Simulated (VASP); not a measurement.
Runs of VASP 6.6.1 on BeSe. The cell holds a wire with vacuum, 2 atoms: a = 10.800 Å, b = 9.300 Å, c = 2.658 Å, α = 90.00°, β = 90.00°, γ = 90.00°. 

```csv
task,spin,cell,k mesh,cutoff (eV),smearing,gap on the mesh (eV),pressure (GPa),moment (μB),largest force (eV/Å)
single point,"collinear, typed start","Pmm2, 133.48 Å³/atom",1 × 1 × 30,520,gaussian 0.05 eV,0.49,-,0.00,0.06
relaxation of cell and atoms,off,relaxed,10 × 10 × 10,600,gaussian 0.02 eV,2.46,0.0,-,-
single point,"collinear, typed start","Pmm2, 106.39 Å³/atom",1 × 1 × 30,520,gaussian 0.05 eV,none,-,0.02,(b)
single point,off,"F-43m, 16.86 Å³/atom",10 × 10 × 10,520,gaussian 0.02 eV,2.45,(a),-,-
```

Alike in all rows: level PBEsol; potentials or basis VASP PAW PBE potentials, release 64 (Be, Se).

Task: Estimate the missing entries.

Result: (a) 0.3; (b) 1.32.

Caveats: the PAW data sets were made with another functional, which shifts forces and pressure a little.

A k mesh can miss the band edges, and the runs leave out spin-orbit coupling on Se.

A gap of «none» marks a metal or a gap under the smearing width.

Wall time of the runs with 2 atoms in the input: PBEsol cell relaxation, 20 s; PBEsol single point (3 runs), 10 s to 2.1 min each. They ran on one MPI rank of AMD EPYC 9R45 (Zen 5). Launch command: `mpirun -np 1 vasp_std > vasp.out`. Each time covers all that its run computed. The hosts were shared with other jobs.
